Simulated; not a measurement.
## BaGe2: computed properties

These are results of DFT r2SCAN, scalar-relativistic, plane waves, PAW, not measurements.

Plane waves to 500 eV, a k mesh through Γ of 10×10×10 on the computed 6-atom cell and Gaussian smearing (0.10 eV); no spin polarisation.

The structure is relaxed at this level of theory with its symmetry kept. Whether it is the stable form of this composition wasn't checked.

```yaml
crystal:
  lattice:
    - [-2.39803, 2.39803, 7.35918]
    - [2.39803, -2.39803, 7.35918]
    - [2.39803, 2.39803, -7.35918]
  atoms:
    - { symbol: Ba, position: [0.00000, 0.00000, 0.00000] }
    - { symbol: Ba, position: [0.75000, 0.25000, 0.50000] }
    - { symbol: Ge, position: [0.41696, 0.41696, 0.00000] }
    - { symbol: Ge, position: [0.16696, 0.66696, 0.50000] }
    - { symbol: Ge, position: [0.33304, 0.83304, 0.50000] }
    - { symbol: Ge, position: [0.58304, 0.58304, 0.00000] }
```

- Space group: I4_1/amd (No. 141)
- Volume per atom: 28.21 Å³
- Formation energy from the elements' standard states (uncorrected): -0.583 eV/atom
- Generalised Kohn–Sham band gap: none (metal)
- Density of states at the Fermi level: 2.18 states/eV per cell
- Löwdin character within 0.5 eV of the Fermi level: Ge 4p 73 %, Ge 4s 10 %, unprojected 15 %
- Bader charges (e): Ba (2 in the cell) 1.25, Ge (4 in the cell) -0.62

Spin-orbit coupling is left out, which matters for the bands of heavy elements.

Cost: 1 run of about 9.4 core-minutes, on Arm Neoverse V1 (shared hosts).